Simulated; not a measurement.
TlI: how the free axis answers a strain

TlI, Pm-3m, a = 4.064 Å. The structure is a COD entry; whether it is the stable form wasn't checked. The program: LDA, PAW, 420 eV, Γ-centred 8×8×8 mesh on 2 atoms, Gaussian smearing 0.02 eV; no spin polarisation. Series: biaxial strain in the a-b plane, c and atoms relaxed; x is the strain in per cent. y is the change of c in per cent of 4.064 Å.

| x (%) | y (%) |
| --- | --- |
| -6.0 | ? |
| -4.0 | 3.75 |
| -2.0 | 1.76 |
| 0.0 | 0.00 |
| 2.0 | -1.57 |
| 4.0 | -2.83 |
| 6.0 | -3.82 |

Task: Fit y = c1 x + c2 x² to the other rows, say what c1 measures, and predict the missing y.

Result: Least squares on the rows shown. y = −0.8209 x + 0.03004 x². With no stress along c, c1 = −2C12/C11 = -0.821. At x = -6.0 the fit asked for gives 6.01 %. The run gave 5.90 %, so the fit is 0.11 % too high, 1.1 % of the span of the series, against an rms of 0.03 % on the fitted rows. The row lies outside the fitted range. With a term in x³ added, a fit to the same known rows predicts 5.87 %, so most of the miss is curvature that the known rows already hold.

Spin–orbit coupling is left out, which can shift energies with elements as heavy as these.

Timing: 14 of the runs behind this (inputs of 2 atoms) needed 3.2 to 28 s of wall time each (median 14 s), on one thread of Arm Neoverse V1. Among them: LDA single point, 3.2 s; LDA cell relaxation (6 runs), 24 to 28 s each. Each time covers all that its run computed. The hosts were shared, and the program was a development build.
